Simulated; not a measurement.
Crystal: LaCoO3.

```
La Co O
1.0
     2.71067    1.56500    4.32848
    -2.71067    1.56500    4.32848
     0.00000   -3.13001    4.32848
La Co O
2 2 6
Direct
  0.75000 0.75000 0.75000
  0.25000 0.25000 0.25000
  0.50000 0.50000 0.50000
  0.00000 0.00000 0.00000
  0.69785 0.25000 0.80215
  0.25000 0.80215 0.69785
  0.80215 0.69785 0.25000
  0.30215 0.75000 0.19785
  0.75000 0.19785 0.30215
  0.19785 0.30215 0.75000
```

Base run:

| Property | Result |
| --- | --- |
| Program | unnamed code |
| Functional | LDA |
| Potentials or basis | built-in PAW |
| Cutoff | 420 eV (not typed: the program's choice for these potentials) |
| k mesh | 6 × 6 × 6 |
| Occupations | fermi-dirac, width 0.05 eV |
| Spin | collinear spin, ferromagnetic start |
| Starting moments | [0.0, 0.0, 2.0, 2.0, 0.0, 0.0, 0.0, 0.0, 0.0, 0.0] μB |

Its results: band gap on the k mesh none (metal or under the smearing width); pressure -8.0 GPa; net moment 2.63 μB per cell; largest force 0.012 eV/Å.

Q: The run is repeated on the same cell with these changes: functional from LDA to PBE; occupations from fermi-dirac, width 0.05 eV to gaussian, width 0.015 eV. What comes out?

A: Band gap on the k mesh none (metal or under the smearing width); pressure 4.2 GPa; net moment 0.00 μB per cell; largest force 0.191 eV/Å.

Caveats: semilocal functionals often make such compounds metallic where correlation or magnetic order opens a gap, which also shifts bond lengths; spin-orbit coupling is left out, which moves the levels of the heavy elements (some runs); the PAW data sets come from PBE, with cores solved anew for the run's functional, which leaves a small shift of forces and pressure (some runs); the starting moments weren't kept (some runs).

Wall-clock times with 10 atoms in the input: LDA band structure, 44 s; PBE single point, 7.3 min. They ran on 4 threads of Intel Xeon at 2.7 GHz. Launch command: `dft run input.yaml --threads 4 --pin off --max-ram 11264MiB --backend cpu --events-out ev --progress --plain --runs-dir out`. Each time covers all that its run computed. The hosts were shared, so the times are rough. The program was a development build.
